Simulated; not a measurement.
The system is SiS2.

```
S Si
1.0
    -2.78200    4.77250    2.77600
     2.78200   -4.77250    2.77600
     2.78200    4.77250   -2.77600
S Si
4 2
Direct
  0.38180 0.70880 0.09060
  0.61820 0.29120 0.90940
  0.88180 0.79120 0.67300
  0.11820 0.20880 0.32700
  0.25000 0.25000 0.00000
  0.75000 0.75000 0.00000
```

Base run:

* Program: an electronic-structure code
* Functional: PBE0
* Potentials or basis: built-in PAW
* Cutoff: 420 eV
* Density cutoff: 1680 eV
* k mesh: 6 × 6 × 6
* Occupations: fermi-dirac, width 0.05 eV
* Spin: no spin polarisation

Its results: band gap on the k mesh 4.70 eV, indirect (least direct gap 4.98 eV); largest force 0.173 eV/Å.

Problem. After a change of settings the same cell gave: band gap on the k mesh 3.96 eV, indirect (least direct gap 4.23 eV); largest force 0.155 eV/Å. Which change was it?
A. k mesh from 6 × 6 × 6 to 4 × 4 × 4; occupations from fermi-dirac, width 0.05 eV to fixed; potential files from those of the base run to others of the same set
B. functional from PBE0 to PBEsol; occupations from fermi-dirac, width 0.05 eV to fixed; potential files from those of the base run to others of the same set
C. functional from PBE0 to HSE06
D. functional from PBE0 to LDA; k mesh from 6 × 6 × 6 to 7 × 7 × 7

Solution. C.

Caveats: the k mesh misses the band edges, so the gap on the mesh is wider than the one along the path; the PAW data sets come from PBE, with cores solved anew for the run's functional, which leaves a small shift of forces and pressure.

Not every run made on this cell is shown here.

Time and hardware: 10 timed runs behind this (inputs of 6 atoms) took 3.1 s to 3.9 min of wall time each (median 43 s), on 2 threads of AMD EPYC 7R13 (Zen 3) or Intel Xeon at 2.5 GHz (Skylake/Cascade Lake), plus one NVIDIA H100 GPU for 3 of the runs. The hosts were shared with other jobs. The program was a development build.
